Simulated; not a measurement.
**Relaxation: K2Sn2O3**

Input:

```yaml
crystal:
  lattice:
    - [3.020361, 1.743806, 4.807281]
    - [-3.020361, 1.743806, 4.807281]
    - [0.0, -3.487613, 4.807281]
  atoms:
    - { symbol: O, position: [0.0, 0.0, 0.5] }
    - { symbol: O, position: [0.5, 0.0, 0.0] }
    - { symbol: O, position: [0.0, 0.5, 0.0] }
    - { symbol: Sn, position: [0.24013, 0.24013, 0.24013] }
    - { symbol: Sn, position: [0.75987, 0.75987, 0.75987] }
    - { symbol: K, position: [0.0, 0.0, 0.0] }
    - { symbol: K, position: [0.5, 0.5, 0.5] }
  symmetry: { tolerance: 0.0003 }
kpoints:
  mp_grid: { grid: [6, 6, 6], shift: [0, 0, 0] }
magnetization:
  spin_polarized: false
scf:
  occupations: { method: gaussian, width: 0.2106 }
  lower_state_search: "off"
hamiltonian:
  pseudopotentials: { kind: paw }
  xc: lda
basis:
  ecutwfc: 420
  fft_grid_basis: typed
relax:
  max_steps: 80
  cell: { p_target: 5.0 }
  f_tol: 0.03
output:
  forces: true
  stress: true
  eigenvalues: true
  bader: true
  populations: true
  elf: true
  write_potential: true
  volumetric_format: npy
  dos:
    e_range: [-12, 8]
    de: 0.05
    projected: { site_lists: { K: [K], O: [O], Sn: [Sn] } }
  write_density: true
checkpoint:
  read: saved_state
```

Run with:

```bash
dft run input.yaml --threads 2 --pin off --max-ram 2560MiB --backend cpu --events-out ev --progress --plain --runs-dir out
```

Origin of the cell: a database entry, scaled a little.

The saved state is a converged single point of the same cell.

Excerpt of the output:

```
Pseudopotentials: kind: paw
Pseudopotential: O, paw, valence charge 6, recommended cutoff 420 eV (normal), O.paw
Pseudopotential: Sn, paw, valence charge 14, recommended cutoff 420 eV (normal), Sn.paw
Pseudopotential: K, paw, valence charge 9, recommended cutoff 420 eV (normal), K.paw
Functional definition: SPW92
  exchange = slater_x
  correlation = pw_c
Crystal: 7 atoms, lattice volume = 151.918 Å³
Basis set: ecut = 420 eV, 2957 PW (Γ)
Bands: 39, of which v1, the nominal top of the filled ones, is band 32 counted from 1 (31 counted from 0)
Symmetry: 12 space group operations
Space group: R-3m (ITA 166), of the structure as read, at distance tolerance 1.6e-3 Å
k-points: 32 of 216
[… 9 lines left out …]
Initial density: read from a saved state, or passed on in memory by an earlier SCF of this step, an earlier step, the calling program or the single point that the run made first
Functional: x = slater, c = lda
SCF iter   1: F=—  HF=-16420.070377 eV  Δρ=5.88e-4  dr2=3.43e-4
SCF iter   2: F=—  HF=-16420.070439 eV  Δρ=3.01e-4  dr2=7.12e-5
SCF iter   3: F=—  HF=-16420.070463 eV  Δρ=1.49e-4  dr2=2.22e-5
SCF iter   4: F=—  HF=-16420.070477 eV  Δρ=2.33e-5  dr2=8.73e-7
SCF iter   5: F=-16420.070477 eV  HF=-16420.070477 eV  Δρ=7.50e-6  dr2=3.88e-8
relax step   1: F+E_penalty+E_count = -16420.070477 eV  Δ(F+E_penalty+E_count) = +0.000e0 eV  max|allowed force component| = 1.111e-1 eV/Å  Δτ_max = 0.0000 Å  P = -2.649 GPa  Ω = 151.918 Å³ […]
relax step   2: F+E_penalty+E_count = -16420.184890 eV  Δ(F+E_penalty+E_count) = -1.144e-1 eV  max|allowed force component| = 8.062e-2 eV/Å  Δτ_max = 0.1043 Å  P = +1.622 GPa  Ω = 134.276 Å³ […]
relax step   3: F+E_penalty+E_count = -16419.968688 eV  Δ(F+E_penalty+E_count) = +2.162e-1 eV  max|allowed force component| = 1.270e-1 eV/Å  Δτ_max = 0.0693 Å  P = +6.367 GPa  Ω = 123.428 Å³ […]
relax step   4: F+E_penalty+E_count = -16420.058164 eV  Δ(F+E_penalty+E_count) = -8.948e-2 eV  max|allowed force component| = 2.657e-2 eV/Å  Δτ_max = 0.0148 Å  P = +4.759 GPa  Ω = 126.168 Å³ […]
relax step   5: F+E_penalty+E_count = -16420.049063 eV  Δ(F+E_penalty+E_count) = +9.101e-3 eV  max|allowed force component| = 7.945e-3 eV/Å  Δτ_max = 0.0017 Å  P = +4.968 GPa  Ω = 125.830 Å³ […]
relax step   6: F+E_penalty+E_count = -16420.046605 eV  Δ(F+E_penalty+E_count) = +2.458e-3 eV  max|allowed force component| = 3.339e-3 eV/Å  Δτ_max = 0.0008 Å  P = +4.991 GPa  Ω = 125.742 Å³ […]
relax step   7: F+E_penalty+E_count = -16420.016718 eV  Δ(F+E_penalty+E_count) = +2.989e-2 eV  max|allowed force component| = 4.528e-3 eV/Å  Δτ_max = 0.0000 Å  P = +4.587 GPa  Ω = 125.742 Å³  stress off target by 4.33e-1 GPa […]
relax step   8: F+E_penalty+E_count = -16419.994271 eV  Δ(F+E_penalty+E_count) = +2.245e-2 eV  max|allowed force component| = 5.247e-3 eV/Å  Δτ_max = 0.0051 Å  P = +5.011 GPa  Ω = 124.916 Å³ […]
relax step   9: F+E_penalty+E_count = -16419.991933 eV  Δ(F+E_penalty+E_count) = +2.338e-3 eV  max|allowed force component| = 5.511e-3 eV/Å  Δτ_max = 0.0000 Å  P = +4.993 GPa  Ω = 124.916 Å³  stress off target by 7.75e-3 GPa […]
SCF 9 converged in 5 iterations: F = -16419.991933 eV  dr2 = 2.21e-11
basis re-selected at this cell: Δ(F+E_penalty+E_count) = +2.338e-3 eV, ΔP = -0.018 GPa vs the last step (what re-selecting the basis moved, of the pressure what is left beyond the Pulay corre […]
SCF converged after 5 iterations
Free energy (F): -16419.991933 eV
Harris-Foulkes:  -16419.991933 eV  (|F-HF|=1.46e-11)
Internal energy: -16419.991235 eV  (E = F + TS)
E sigma→0 (E₀):  -16419.991584 eV
Entropy (-TS):   -0.000698 eV (-0.100 meV/atom)
Fermi energy:    8.648878 eV
--- Per-component energies (eV) ---
  E_band       = -360.769646
  E_kinetic    = 1416.597011
  E_local      = -4173.301455  (includes V_loc(G=0)·N_el)
  E_nonlocal   = 127.883107
  E_hartree    = 1983.376238
  E_xc         = -1244.044845
  E_vxc        = -807.655488  (∫ρ·V_xc dr)
  E_paw        = -9922.826349  (= ΣΔE_a)
  E_vpaw       = -891.052717  (= ΣTr[D̂ρ^β])
  E_aug_tail   = 0.007436  (compensation charges beyond the density's cutoff)
  E_ewald      = -4609.337939
  E_core_change = 1.655561  (= ΣΔE_core)
  E_smearing   = -0.000698  (= −TS)
  Σ components = -16419.991933   (vs F -16419.991933, Δ=0.00e0)
--- Forces (eV/Å), atoms counted from 1 ---
  atom   1  O      0.000000     0.000000    -0.000000
  atom   2  O     -0.000000    -0.000000     0.000000
  atom   3  O      0.000000     0.000000     0.000000
  atom   4  Sn     0.000000    -0.000000     0.005511
  atom   5  Sn    -0.000000     0.000000    -0.005511
  atom   6  K      0.000000     0.000000     0.000000
  atom   7  K     -0.000000     0.000000     0.000000
  max |Σ_I F_I| component: 6.94e-18 eV/Å
--- Stress (GPa, compression-positive) ---
        4.994065      -0.000000       0.000000
       -0.000000       4.994065       0.000000
        0.000000       0.000000       4.992255
  P = ⅓ Tr σ = 4.9935 GPa (49.935 kbar)
--- Relaxed structure (7 steps of the walk, 7 accepted, 2 SCFs on fresh bases) ---
  F+E_penalty+E_count = -16419.991933 eV   max|allowed force component| = 5.511e-3 eV/Å   (the final SCF, on the basis selected at the relaxed cell)
  cell:  # Å, volume = 124.9164 Å³
    - [2.866861, 1.655183, 4.387484]
    - [-2.866861, 1.655183, 4.387484]
    - [0.0, -3.310366, 4.387484]
  atoms:
    - { symbol: O, position: [2.775e-17, 2.775e-17, 0.5] }
    - { symbol: O, position: [0.5, 0.0, -2.775e-17] }
    - { symbol: O, position: [0.0, 0.5, -2.775e-17] }
    - { symbol: Sn, position: [0.251669, 0.251669, 0.251669] }
    - { symbol: Sn, position: [0.748331, 0.748331, 0.748331] }
    - { symbol: K, position: [-3.425e-19, -3.425e-19, -3.425e-19] }
    - { symbol: K, position: [0.5, 0.5, 0.5] }
--- Löwdin populations: 7 sites ---
  site symbol       q [e]
     0      O      6.8953
     1      O      6.8953
     2      O      6.8953
     3     Sn     13.2500
     4     Sn     13.2500
     5      K      8.2099
     6      K      8.2249
  spilling = 0.005928 (of n_electrons = 64.000000)
--- Bader charges: 7 sites ---
  site symbol  charge [e]  shift [e]
     0      O     -1.2991     0.0067
     1      O     -1.2991     0.0067
     2      O     -1.2991     0.0067
     3     Sn      1.1978     0.0101
     4     Sn      1.1977     0.0101
     5      K      0.7593     0.0000
     6      K      0.7424     0.0000
  estimated error of the sums over rays = 6.7e-4 e
```

The starting structure.

Space group R-3m (No. 166); the run's cell has a = 5.939 Å, b = 5.939 Å, c = 5.939 Å, α = 61.13°, β = 61.13°, γ = 61.13°. Shortest distances: O–Sn 2.04 Å, K–O 2.97 Å, O–O 3.02 Å, K–Sn 3.46 Å.

After:

Space group R-3m (No. 166); the run's cell has a = 5.496 Å, b = 5.496 Å, c = 5.496 Å, α = 62.88°, β = 62.88°, γ = 62.88°. Shortest distances: O–Sn 2.00 Å, K–O 2.75 Å, O–O 2.87 Å, K–Sn 3.27 Å.

* Enthalpy lowered by: 109.2 meV/atom
* Volume change: -17.77 %
* Final pressure: 4.99 GPa
* Relaxation steps listed: 9
* Gap on the mesh: 0.38 eV

Caveats: the relaxation held the start's symmetry, so the end may be a saddle point; wide smearing.

The run took 2.8 min on 2 threads of Arm Neoverse N1 (shared host), peak memory 0.49 GiB, from a saved density.
